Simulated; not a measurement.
## ZrB2 under changes of volume

One of the cells (10.249 Å³/atom); the others are scaled copies at fixed shape and fractional positions:

```
Zr B
1.0
     3.17000    0.00000    0.00000
    -1.58500    2.74530    0.00000
     0.00000    0.00000    3.53300
Zr B
1 2
Direct
  0.00000 0.00000 0.00000
  0.66667 0.33333 0.50000
  0.33333 0.66667 0.50000
```

* Program: an electronic-structure code
* Functional: r2SCAN
* Potentials or basis: all-electron LAPW, scalar-relativistic
* Cutoff: 255 eV (chosen from the basis error)
* Basis error allowed: 0.002 eV/atom
* k mesh: 10 × 10 × 8
* Occupations: fermi-dirac, width 0.05 eV
* Spin: no spin polarisation

```csv
volume (Å³/atom),energy over the lowest point (meV/atom),pressure (GPa)
9.634,34.43,18.0
9.839,15.50,11.7
10.044,?,?
10.249,0.00,0.8
10.454,2.05,-3.9
10.659,9.83,-8.2
10.864,22.81,-12.0
```

**Question.** What does the run at 10.044 Å³/atom give?

**Answer.** Energy over the lowest point 4.27 meV/atom; pressure 6.0 GPa.

Worked out: A Birch-Murnaghan fit of order 3 (a polynomial in V^(-2/3)) to the other rows has its minimum at 10.28 Å³/atom with B0 = V·E''(V) = 244 GPa and B' = 3.9 at fixed shape and positions, which overstates the stiffness. It gives 4.27 meV/atom at 10.044 Å³/atom, against the run's 4.27, and -dE/dV = 6.0 GPa, against 6.0.

Energies are extrapolated to zero smearing.

Cost: 7 timed runs behind this (r2SCAN single point; inputs of 3 atoms) took 5.6 to 6.8 s of wall time each (median 6 s), on 2 threads of Arm Neoverse V2. Launch command: `dft run input.yaml --threads 2 --pin off --max-ram 8192MiB --backend cpu --events-out ev --progress --plain --runs-dir out`. The hosts were shared, and the program was a development build.
